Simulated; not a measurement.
**ZrGeS: how the free axis answers a strain**

ZrGeS, P4/nmm, a = 3.637 Å, c = 8.078 Å. The structure is a COD entry; whether it is the stable form wasn't checked. The program: r2SCAN, PAW, 500 eV, Γ-centred 10×10×6 mesh on 6 atoms, Gaussian smearing 0.10 eV; no spin polarisation. Series: biaxial strain in the a-b plane, c and atoms relaxed; x is the strain in per cent. y is the change of c in per cent of 8.078 Å.

| x (%) | y (%) |
| --- | --- |
| -3.0 | 2.36 |
| -2.0 | 1.42 |
| -1.0 | ? |
| 0.0 | 0.00 |
| 1.0 | -0.59 |
| 2.0 | -1.14 |
| 3.0 | -1.64 |

**Question.** Fit y = c1 x + c2 x² to the other rows, say what c1 measures, and predict the missing y.

**Answer.** Least squares on the rows shown. y = −0.6574 x + 0.03932 x². With no stress along c, c1 = −2C13/C33 = -0.657. With a term in x³ added, the coefficient of x becomes -0.6202, 6 % less, which shows how far this figure hangs on the form. At x = -1.0 the fit asked for gives 0.70 %. The run gave 0.66 %, so the fit is 0.04 % too high, within twice the rms miss on the fitted rows (0.03 %).

Wall time of the runs with 6 atoms in the input, where recorded: r2SCAN single point, 57 s; r2SCAN cell relaxation (6 runs), 3.6 to 6.2 min each. They ran on one thread of Arm Neoverse V1. The times give a sense of scale, and aren't a controlled comparison. The hosts were shared, and the program was a development build.
